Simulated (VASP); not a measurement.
# FeSi2 in VASP: a series of runs

One slab, FeSi2, is run at these levels: PBE; tasks: single point.

All numbers are computed with VASP 6.6.1; they aren't measurements. Logs are shortened: lines on timing, memory, paths and dates and some standing lists are left out, and cuts for length are marked.

**1. The cell of the first run**

The cell holds a slab with vacuum, 9 atoms: a = 2.703 Å, b = 2.703 Å, c = 28.077 Å, α = 90.00°, β = 90.00°, γ = 90.00°.

**2. Single point, PBE ((0 0 1) slab, atoms relaxed)**

INCAR reads:

```
PREC = Accurate
ENCUT = 520
EDIFF = 1E-6
ISMEAR = 0
SIGMA = 0.1
LREAL = F
LASPH = T
NELM = 100
ALGO = Fast
ISIF = 2
LWAVE = F
LCHARG = F
LDIPOL = T
IDIPOL = 3
DIPOL = 0.5 0.5 0.500
GGA = PE
NBANDS = 34
```

KPOINTS reads:

```
Automatic mesh
0
Gamma
  13 13 1
```

POSCAR reads:

```
FeSi2
1.0
    2.7028444333      0.0000000000      0.0000000000
    0.0000000000      2.7028444333      0.0000000000
    0.0000000000      0.0000000000     28.0770836853
Si Fe
6 3
Direct
    0.5000000000      0.5000000000      0.2613441683
    0.5000000000      0.5000000000      0.3655920412
    0.5000000000      0.5000000000      0.4496994987
    0.5000000000      0.5000000000      0.5503005004
    0.5000000000      0.5000000000      0.6344079577
    0.5000000000      0.5000000000      0.7386558314
    0.0000000000      0.0000000000      0.3186501515
    0.0000000000      0.0000000000      0.5000000017
    0.0000000000      0.0000000000      0.6813498491
```

Potentials or basis: VASP PAW PBE potentials, release 64 (Si, Fe).

The run is started by

```console
> cat potpaw_PBE.64/Si/POTCAR potpaw_PBE.64/Fe/POTCAR > POTCAR
> mpirun -np 1 vasp_std > vasp.out
```

OUTCAR:

```text
PREC = Accurate
   ENCUT = 520
   EDIFF = 1E-6
   ISMEAR = 0
   LREAL = F
   LASPH = T
   NELM = 100
   ISIF = 2
   GGA = PE

 ion  position               nearest neighbor table
   1  0.500  0.500  0.261-   7 2.50   7 2.50   7 2.50   7 2.50   2 2.93
   2  0.500  0.500  0.366-   7 2.32   7 2.32   7 2.32   7 2.32   3 2.36   1 2.93
   3  0.500  0.500  0.450-   2 2.36   8 2.38   8 2.38   8 2.38   8 2.38   4 2.82
   4  0.500  0.500  0.550-   5 2.36   8 2.38   8 2.38   8 2.38   8 2.38   3 2.82
   5  0.500  0.500  0.634-   9 2.32   9 2.32   9 2.32   9 2.32   4 2.36   6 2.93
   6  0.500  0.500  0.739-   9 2.50   9 2.50   9 2.50   9 2.50   5 2.93
   7  0.000  0.000  0.319-   2 2.32   2 2.32   2 2.32   2 2.32   1 2.50   1 2.50   1 2.50   1 2.50

   8  0.000  0.000  0.500-   4 2.38   4 2.38   4 2.38   4 2.38   3 2.38   3 2.38   3 2.38   3 2.38

   9  0.000  0.000  0.681-   5 2.32   5 2.32   5 2.32   5 2.32   6 2.50   6 2.50   6 2.50   6 2.50

  LATTYP: Found a simple tetragonal cell.
 ALAT       =     2.7028444333
 C/A-ratio  =    10.3879762148

  Lattice vectors:

 A1 = (   2.7028444333,   0.0000000000,   0.0000000000)
 A2 = (   0.0000000000,   2.7028444333,   0.0000000000)
 A3 = (   0.0000000000,   0.0000000000,  28.0770836853)

Analysis of symmetry for initial positions (statically):
=====================================================================
 Subroutine PRICEL returns:
 Original cell was already a primitive cell.

 Routine SETGRP: Setting up the symmetry group for a
 simple tetragonal supercell.

 Subroutine GETGRP returns: Found 16 space group operations
 (whereof 16 operations were pure point group operations)
 out of a pool of 16 trial point group operations.

The static configuration has the point symmetry D_4h.

Analysis of symmetry for dynamics (positions and initial velocities):
=====================================================================
 Subroutine PRICEL returns:
 Original cell was already a primitive cell.

 Routine SETGRP: Setting up the symmetry group for a
 simple tetragonal supercell.

 Subroutine GETGRP returns: Found 16 space group operations
 (whereof 16 operations were pure point group operations)
 out of a pool of 16 trial point group operations.

The dynamic configuration has the point symmetry D_4h.

 Subroutine INISYM returns: Found 16 space group operations
 (whereof 16 operations are pure point group operations),
[... 124 lines left out ...]
   EFERMI =   0.00;   METHOD = LEGACY
   ISMEAR =     0;   SIGMA  =   0.10  broadening in eV -4-tet -1-fermi 0-gaus
   EFERMI_NEDOS =   21; number of points for ismear=-14 and -15
   IALGO  =     68    algorithm
   IMIX   =      4    mixing-type and parameters
     AMIX     =   0.40;   BMIX     =  1.00
     AMIX_MAG =   1.60;   BMIX_MAG =  1.00
  volume/ion in A,a.u.               =      22.79       153.80
  Fermi-wavevector in a.u.,A,eV,Ry     =   1.008844  1.906438 13.847541  1.017766
  Thomas-Fermi vector in A             =   2.141735
   LORBIT       =      0    0 simple, 1 ext, 2 COOP (PROOUT), +10 PAW based schemes
   GGA     = PE    functional components
   LHFCALC =     F    Hartree Fock is set to
   AEXX    =    0.0000 exact exchange contribution
   IVDW    =     0    specifies the selected vdW correction
   LEPSILON=     F    determine dielectric tensor
   LRPA    =     F    only Hartree local field effects (RPA)
 non-spin polarized calculation
 RMM-DIIS sequential band-by-band and
 Gauss-broadening in eV      SIGMA  =   0.10
  energy-cutoff  :      520.00
  volume of cell :      205.11
 maximum number of plane-waves:      5581
   NGX = 11   NGY = 11   NGZ =105

 dipolmoment           0.000000      0.000000     -0.000000 electrons x Angstroem

 number of electron      48.0000013 magnetization

 dipolmoment           0.000000      0.000000      0.000000 electrons x Angstroem

 Free energy of the ion-electron system (eV)
  ---------------------------------------------------
  ext. energy  EPLUGINS =         0.00000000
  ---------------------------------------------------
  free energy    TOTEN  =       -58.87945384 eV

  energy without entropy =      -58.85654432  energy(sigma->0) =      -58.86799908

 E-fermi :   2.8219     XC(G=0):  -7.2560

 val. band max:        2.8139773440   @ k =   0.4615   0.3846   0.0000
 cond. band min:       2.8336705881   @ k =   0.4615   0.3077   0.0000
 fundamental gap:      0.0196932440
 Fermi energy:         2.8219067358

 k-point     1 :       0.0000    0.0000    0.0000
  band No.  band energies     occupation
      1     -10.6024      2.00000
      2     -10.0086      2.00000
      3      -9.3694      2.00000
      4      -8.3982      2.00000
      5      -7.4500      2.00000
      6      -6.5339      2.00000
[... 877 lines left out ...]
     33       5.8683      0.00000
     34       5.9311      0.00000

 [... further k-points ...]

------------------------ aborting loop because EDIFF is reached ----------------------------------------

 vacuum level on the upper side and lower side of the slab       (xc-potential included)        -0.130        -0.130

  FORCE on cell =-STRESS in cart. coord.  units (eV):
  Direction    XX          YY          ZZ          XY          YZ          ZX
  --------------------------------------------------------------------------------------
  -------------------------------------------------------------------------------------
  Total       -2.4546801     -2.4546801     -0.0032077      0.0000000      0.0000000     -0.0000000
  in kB      -19.1739412    -19.1739412     -0.0250561      0.0000000      0.0000000     -0.0000000
  external PRESSURE =     -12.7909795 kB  Pullay stress =       0.0000000 kB

 VOLUME and BASIS-vectors are now :
 -----------------------------------------------------------------------------
  energy-cutoff  :      520.00
  volume of cell :      205.11
      direct lattice vectors                 reciprocal lattice vectors
     2.702844433  0.000000000  0.000000000     0.369980598  0.000000000  0.000000000
     0.000000000  2.702844433  0.000000000     0.000000000  0.369980598  0.000000000
     0.000000000  0.000000000 28.077083685     0.000000000  0.000000000  0.035616235

 POSITION                                       TOTAL-FORCE (eV/Angst)
 -----------------------------------------------------------------------------------
      1.35142      1.35142      7.33778         0.000000      0.000000      0.006277
      1.35142      1.35142     10.26476         0.000000      0.000000      0.030746
      1.35142      1.35142     12.62625         0.000000     -0.000000     -0.015791
      1.35142      1.35142     15.45083        -0.000000     -0.000000      0.015791
      1.35142      1.35142     17.81233         0.000000      0.000000     -0.030746
      1.35142      1.35142     20.73930         0.000000      0.000000     -0.006277
      0.00000      0.00000      8.94677         0.000000      0.000000     -0.027835
      0.00000      0.00000     14.03854         0.000000      0.000000      0.000000
      0.00000      0.00000     19.13032         0.000000      0.000000      0.027835
 -----------------------------------------------------------------------------------
    total drift:                               -0.000000      0.000000     -0.000011

  FREE ENERGIE OF THE ION-ELECTRON SYSTEM (eV)
  ---------------------------------------------------
  free  energy   TOTEN  =       -58.8794538374 eV

  energy  without entropy=      -58.8565443225  energy(sigma->0) =      -58.86799908

 vacuum level on the upper side and lower side of the slab         8.193         8.193
```

OSZICAR:

```text
N       E                     dE             d eps       ncg     rms          rms(c)
DAV:   1     0.361071077602E+03    0.36107E+03   -0.18631E+04  1904   0.127E+03
DAV:   2    -0.306077453867E+02   -0.39168E+03   -0.36978E+03  1972   0.316E+02
DAV:   3    -0.625335000542E+02   -0.31926E+02   -0.30283E+02  2440   0.113E+02
[... 22 lines left out ...]
RMM:  26    -0.588794385586E+02   -0.20921E-04   -0.15184E-06  1467   0.704E-03    0.562E-03
RMM:  27    -0.588794443042E+02   -0.57457E-05   -0.90094E-07  1360   0.629E-03    0.217E-03
RMM:  28    -0.588794481764E+02   -0.38722E-05   -0.24869E-07  1267   0.339E-03    0.131E-03
RMM:  29    -0.588794522768E+02   -0.41003E-05   -0.19281E-07  1238   0.265E-03    0.112E-03
RMM:  30    -0.588794535275E+02   -0.12507E-05   -0.76045E-08  1100   0.208E-03    0.519E-04
RMM:  31    -0.588794538374E+02   -0.30985E-06   -0.24526E-08   754   0.118E-03
   1 F= -.58879454E+02 E0= -.58867999E+02  d E =-.229095E-01
```

stdout:

```text
POSCAR found type information on POSCAR SiFe
 POSCAR found :  2 types and       9 ions
 scaLAPACK will be used
 LDA part: xc-table for (Slater+PW92), standard interpolation
 POSCAR, INCAR and KPOINTS ok, starting setup
 FFT: planning ... GRIDC
 FFT: planning ... GRID_SOFT
 FFT: planning ... GRID
 WAVECAR not read
 entering main loop
```

It took 3.4 min on 1 thread of AMD EPYC 9R45 (Zen 5), shared host; peak memory 0.35 GiB.

What came out:

```yaml
Free_energy: -58.8795 eV
Largest_force: 0.031 eV/Å
Band_gap_on_the_k_mesh: none (metal or under the smearing width)
```

Forces in eV/Å, atoms in the order of the input:
```
Si   0.000  0.000  0.006
Si   0.000  0.000  0.031
Si   0.000  0.000 -0.016
Si   0.000  0.000  0.016
Si   0.000  0.000 -0.031
Si   0.000  0.000 -0.006
Fe   0.000  0.000 -0.028
Fe   0.000  0.000  0.000
Fe   0.000  0.000  0.028
```

Levels at points of the mesh, in eV from the Fermi level:
```csv
k point,band 23,band 24,band 25,band 26,band 27,band 28
"(0.00, 0.00, 0.00)",-0.60,-0.25,-0.25,3.39,4.53,4.89
```

(Continued in part 2 of 3.)
